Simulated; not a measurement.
A crystal relaxed with r2SCAN in a plane-wave code has space group Pm-3m (No. 221) and a = 4.132 Å.

```
atom  site       x       y       z
  Xx    1b  0.5000  0.5000  0.5000
  Pb    1a  0.0000  0.0000  0.0000
   O    3c  0.0000  0.5000  0.5000
```

r2SCAN gives a direct gap of 2.91 eV at X. With HSE06 the gap is 3.50 eV and direct, at X. Meshes: r2SCAN 6×6×6, HSE06 4×4×4. r2SCAN's ε∞ is 6.0 in all directions.

Question: Which element is Xx?
A. Sn
B. Ti
C. Hf
D. Zr

Answer: C. Xx is Hf: a 5-atom cell of PbHfO3 (Pm-3m) from a materials database. Hf is surrounded by 6 O at 2.07 Å; Pb is surrounded by 12 O at 2.92 Å; O is surrounded by 2 Hf at 2.07 Å and 4 Pb at 2.92 Å.

Calculated for a static, non-magnetic cell.

Spin-orbit coupling is left out; in compounds of Pb, Bi, Tl or Hg it can lower a gap by up to about 1 eV, split its edges or invert the bands.

The meshes of the hybrids are coarse, so their gaps aren't converged to the digits shown.

Cost: 7 timed runs behind this (inputs of 5 atoms) needed 2 to 41 s of wall time each (median 10 s), on 4 threads of Arm Neoverse V1. The hosts were shared with other jobs. The program was a development build.
